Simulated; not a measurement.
Notes on a calculation: LaC2 (CaC2-type structure)

**What was measured.** A cell as deposited of tetragonal LaC2 (space group I4/mmm), temperature not stated, from the Crystallography Open Database (1958), has a, c = 3.934, 6.572 Å and 16.95 Å³/atom.

The computed numbers are results of PBEsol, scalar-relativistic (no spin polarisation) in a plane-wave PAW code at 420 eV, Γ-centred 12×12×12 mesh, 0.05 eV Gaussian smearing; PAW files: the program's generated set soft_2.

The start was a prototype's sites filled with these elements; the Crystallography Open Database holds the compound in this structure.

The first cell, 1 % over the database's volume:

```
CELL_PARAMETERS angstrom
-1.98568 1.98568 3.25672
1.98568 -1.98568 3.25672
1.98568 1.98568 -3.25672
ATOMIC_POSITIONS crystal
La 0.00000 0.00000 0.00000
C 0.40600 0.40600 0.00000
C 0.59400 0.59400 0.00000
```

The runs in order:

```
run   level    k-mesh                    kind  V (Å³/atom)  P (GPa)  E − E(final) (meV/atom)  gap on the mesh (eV)
  1  PBEsol  12×12×12  cell and atoms relaxed        16.47      0.0                      0.0                 metal
```

Cell and atoms are those of this level's equilibrium.

The final structure (symmetry read at 0.01 Å). It takes space group I4/mmm (No. 139, tetragonal). The conventional cell has a = 3.892 Å, b = 3.892 Å, c = 6.526 Å, α = 90.00°, β = 90.00°, γ = 90.00°. La (site symmetry 4/mmm) is surrounded by 10 C at 2.62 to 2.83 Å. Around C (site symmetry 4mm) lie 1 C at 1.29 Å. (Shells end 15 % past the nearest neighbour.)

```json
{"atom": "La", "site": "2a", "symmetry": "4/mmm", "x": "0.0000", "y": "0.0000", "z": "0.0000"}
{"atom": "C", "site": "4e", "symmetry": "4mm", "x": "0.0000", "y": "0.0000", "z": "0.4008"}
```

At the final geometry the gap, band path included, is zero (metallic). The equation of state gives B0 = 98 GPa and B0′ = 4.6. Against the elements' standard states, run alike and uncorrected, the formation energy is -0.12 eV/atom. The runs in the table took roughly 2 core-minutes.

**What lies behind the numbers.**

The calculation's cell holds 19 valence electrons, an odd number. Without magnetic order each band takes two, so one stays part-filled and the crystal must be a metal. (Only strong correlation, outside this picture, could make a Mott insulator of it.)

**Against experiment.** PBEsol gives 3.892, 6.526 Å and 16.47 Å³/atom, −2.8 % in volume (−0.9 % in length) from the database's cell. PBEsol was built to cure PBE's overestimate of volumes, and the static lattice lacks thermal expansion. The database's entry may also be off.

No spin–orbit coupling, a notable omission for heavy elements. Spin polarisation wasn't tried.
